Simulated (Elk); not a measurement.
# ErBi (Fm-3m): Fourier components of the computed spin density

```
Er Bi
1.0
     0.00000    3.09300    3.09300
     3.09300    0.00000    3.09300
     3.09300    3.09300    0.00000
Er Bi
1 1
Cartesian
  3.0930 3.0930 3.0930
  0.0000 0.0000 0.0000
```

The source of the geometry is a structure as deposited in COD; atoms and cell stay fixed.

Settings: PBE, 8×8×8 k mesh, Fermi–Dirac smearing of 0.1 eV. Elk is version 11.2.3 with local patches, all-electron APW+lo. Site moments are integrated in spheres about the atoms. Seed fields start moments on Er1↑.

Site moments (μB): Er1 2.56, Bi2 0.00. Cell moment 2.61 μB.

F_M is the Fourier component of the spin density over the cell (no orbital part, no thermal factor), F_c that of the electron density; indices refer to the reciprocal vectors of the cell shown.

```csv
h k l,equivalent reflections,sin θ/λ (1/Å),size of F_M (μB/cell),size of F_c (e/cell)
0 0 0,1,0.000,2.608,151.00
0 1 0,8,0.140,2.295,14.21
1 0 1,6,0.162,2.206,132.93
-2 -1 -1,12,0.229,1.929,122.68
1 0 2,24,0.268,1.751,12.43
0 -2 0,8,0.280,1.702,115.19
0 -2 -2,6,0.323,1.497,109.42
2 -1 0,24,0.352,1.388,?
-2 -1 1,24,0.361,1.346,104.28
1 1 -2,24,0.396,1.202,99.95
3 0 0,8,0.420,1.100,11.55
-3 -2 0,24,0.420,1.101,?
2 -2 0,12,0.457,0.996,92.86
1 -1 3,48,0.478,0.913,11.15
-1 -1 -4,24,0.485,0.882,?
0 -3 -3,6,0.485,0.859,89.98
-1 -4 -3,24,0.511,0.793,87.27
0 -4 -1,24,0.530,0.733,10.77
```

Problem. Fill in "size of F_c (e/cell)" for the row "-1 -1 -4".

Solution. 89.91.

Problem. Give the missing entry: row "-3 -2 0", column "size of F_c (e/cell)".

Solution. 11.51.

Problem. Fill in "size of F_c (e/cell)" for the row "2 -1 0".

Solution. 11.99.

Problem. One atom carries nearly all of the moment. What form factor |F_M|/|F_M(000)| does (1 0 2) give?

Solution. 0.67 at sin θ/λ = 0.268 1/Å.

Elk makes no search for lower states. Without U a semilocal functional puts the f levels too near the Fermi level, which can change moments and the order of magnetic states; site and cell moments are spin moments. Spin–orbit coupling is left out although heavy atoms are present. With open f shells a run can end in a state that isn't the lowest. The state reached may lie above the lowest one, so it isn't offered as the ground state. None of this fixes the real material's magnetic order: only patterns that fit the cell were computed, at zero temperature, with a functional that can overstate moments.

Run time: the Elk run behind this (2 atoms in its input) needed 44 s of wall time on 2 threads of Arm Neoverse V1. Launch command: `OMP_NUM_THREADS=2 elk`. The host was shared with other jobs.
